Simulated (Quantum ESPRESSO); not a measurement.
# LaP under changes of volume

One of the cells (27.339 Å³/atom); the others are scaled copies at fixed shape and fractional positions:

```
CELL_PARAMETERS angstrom
0.00000 3.01250 3.01250
3.01250 0.00000 3.01250
3.01250 3.01250 0.00000
ATOMIC_POSITIONS crystal
La 0.00000 0.00000 0.00000
P 0.50000 0.50000 0.50000
```

- Program: Quantum ESPRESSO 7.5
- Functional: LDA
- Potentials or basis: GBRV 1.5 LDA
- Cutoff: 612 eV
- Density cutoff: 4898 eV
- k mesh: 8 × 8 × 8
- Occupations: fermi-dirac, width 0.05 eV
- Spin: no spin polarisation

| volume (Å³/atom) | energy over the lowest point (meV/atom) | pressure (GPa) |
| --- | --- | --- |
| 25.699 | ? | ? |
| 26.245 | 0.00 | -0.2 |
| 26.792 | 3.26 | -1.8 |
| 27.339 | 11.67 | -3.2 |
| 27.886 | 24.79 | -4.5 |
| 28.432 | 42.09 | -5.7 |
| 28.979 | 63.26 | -6.7 |

**Question.** What does the run at 25.699 Å³/atom give?

**Answer.** Energy over the lowest point 2.36 meV/atom; pressure 1.6 GPa.

Worked out: A Birch-Murnaghan fit of order 3 (a polynomial in V^(-2/3)) to the other rows has its minimum at 26.20 Å³/atom, just outside them, with B0 = V·E''(V) = 81 GPa and B' = 3.8. It gives 2.46 meV/atom at 25.699 Å³/atom, against the run's 2.36, and -dE/dV = 1.6 GPa, against 1.6.

Energies are extrapolated to zero smearing.

Run times: 7 timed runs behind this (LDA single point; inputs of 2 atoms) needed 17 to 26 s of wall time each (median 19 s), on 2 MPI ranks of Intel Xeon 6975P-C (Granite Rapids). Launch command: `OMP_NUM_THREADS=1 mpirun -n 2 pw.x -nk 2 -in pw.in > pw.out`. The hosts were shared, so the times are rough.
